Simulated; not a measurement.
# Electric field gradients in PbCSNCl

The cell is a measured structure from the Crystallography Open Database (COD), ions relaxed with PBE at fixed cell.

```cif
data_PbCSNCl
_symmetry_space_group_name_H-M 'Pnma'
_symmetry_Int_Tables_number 62
_cell_length_a 10.1660
_cell_length_b 4.2550
_cell_length_c 9.5890
_cell_angle_alpha 90.000
_cell_angle_beta 90.000
_cell_angle_gamma 90.000
loop_
_atom_site_label
_atom_site_type_symbol
_atom_site_symmetry_multiplicity
_atom_site_Wyckoff_symbol
_atom_site_fract_x
_atom_site_fract_y
_atom_site_fract_z
Pb Pb 4 c 0.1928 0.7500 0.0784
C C 4 c 0.9810 0.2500 0.3595
S S 4 c 0.1354 0.2500 0.3098
N N 4 c 0.8700 0.2500 0.3961
Cl Cl 4 c 0.9025 0.7500 0.1043
```

One atom of each set is listed.

The numbers come from a DFT calculation (PBE, plane waves and PAW, scalar-relativistic, 420 eV cutoff, Γ-centred 3×7×3 k-points, Fermi–Dirac smearing 0.02 eV).

C_Q = eQV_zz/h, which is 24.18 MHz for Q = 1 b and V_zz = 10²¹ V/m²; η = (V_xx − V_yy)/V_zz.

³³S: I = 3/2, Q = -69.40 mb; 14N: I = 1, Q = 20.44 mb; 35Cl: I = 3/2, Q = -81.12 mb. Q values from Pyykkö, Mol. Phys. 116, 1328 (2018).

Task: What field gradients does the calculation give at each kind of site?

Result: 

```
site  atoms                                             first shell  V_zz (10²¹ V/m²)     η  C_Q (MHz)
  Pb      4  2 N at 2.80 Å, 3 Cl at 2.92–2.96 Å, 3 S at 3.11–3.13 Å              5.11  0.32          –
   C      4                1 N at 1.18 Å, 1 S at 1.64 Å, angle 180°             -2.88  0.17          –
   S      4                 1 C at 1.64 Å; also 3 Pb at 3.11–3.13 Å              20.2  0.09      -34.0
   N      4                      1 C at 1.18 Å; also 2 Pb at 2.80 Å             -4.28  0.01      -2.12
  Cl      4                      4 Pb at 2.92–3.71 Å, 2 C at 3.34 Å             -3.29  0.41       6.45
```

At S and N V_zz points along its bond to C (within 2°) in each case. At C V_zz points along the line of its two bonds (within 1°).

Pb, C have no stable isotope with a ground-state quadrupole moment in the table, so no C_Q is given.

Spin–orbit coupling is left out, which by the program's warning shifts gradients at and beside heavy atoms such as Pb by some per cent, and by up to a factor of two.

The relaxation (6 steps) took 5.1 min of wall time (5.1 min of CPU time) and 0.97 GiB at its peak, on 1 thread of Arm Neoverse V1 (aarch64; 8 cores open to the job, memory cap 3.0 GiB, no GPU), a shared host with a load of 0.6 a core.
